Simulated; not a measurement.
CHF₃ on several surfaces: where does it stick?

Plane-wave DFT, PBE+D3(BJ), scalar-relativistic PAW potentials, cutoff 420 eV, no spin-orbit coupling; no spin polarisation. One CHF₃ on the relaxed slab of each surface, relaxed from 2 starts; the lowest end is kept. E_ads counts from the clean slab and the free molecule, negative is bound, no zero-point or thermal terms.

| surface | area per molecule (Å²) | slab thickness (Å) |
| --- | --- | --- |
| HfO₂ (Fm-3m)(110), top plane HfO2 | 36 | 5.4 |
| TiC (Fm-3m)(111), top plane Ti | 32 | 6.2 |
| ZnO (P6_3mc)(100), top plane ZnO | 34 | 6.6 |
| Si (Fd-3m)(100), top plane Si in dimers | 59 | 6.8 |

**Question.** Order the surfaces by binding, and say what becomes of the molecule.

**Answer.**
| surface | E_ads (eV) | ends as | lowest atom over the slab (Å) |
| --- | --- | --- | --- |
| HfO₂ (Fm-3m)(110), top plane HfO2 | -0.59 | one piece | 1.69 |
| ZnO (P6_3mc)(100), top plane ZnO | -0.45 | one piece | 1.80 |
| TiC (Fm-3m)(111), top plane Ti | -0.24 | one piece | 2.39 |
| Si (Fd-3m)(100), top plane Si in dimers | -0.09 | one piece | 2.76 |

**Question.** What does that mean for selective growth or etching at 400 K?

**Answer.** Where it stays in one piece the residence time is τ = 10⁻¹³ s × exp(−E_ads/k_BT): HfO₂ (Fm-3m)(110), top plane HfO2 10^-6 s, ZnO (P6_3mc)(100), top plane ZnO 10^-7 s, TiC (Fm-3m)(111), top plane Ti 10^-10 s, Si (Fd-3m)(100), top plane Si in dimers 10^-12 s. The spread of 0.50 eV between the strongest and the weakest surface is 15 k_BT, which favours HfO₂ (Fm-3m)(110), top plane HfO2. Selectivity in a process also hangs on barriers, coverage, defects and the groups that really cover the surface; few starts were tried, so lower ends can exist.

Spin-orbit coupling, left out, matters for the members with heavy elements. Spin was left out for TiC (Fm-3m)(111), top plane Ti, where a magnetic state may lie lower. Slabs are thin, meshes coarse (errors of a tenth or two of an eV), and their faces ideal or simply closed, not reconstructed as in a reactor.

Cost: about 380 core-minutes for the runs cited, on Arm Neoverse V1, AMD EPYC 9R45 (Zen 5), Intel Xeon 6975P-C (Granite Rapids) and other processors (shared hosts).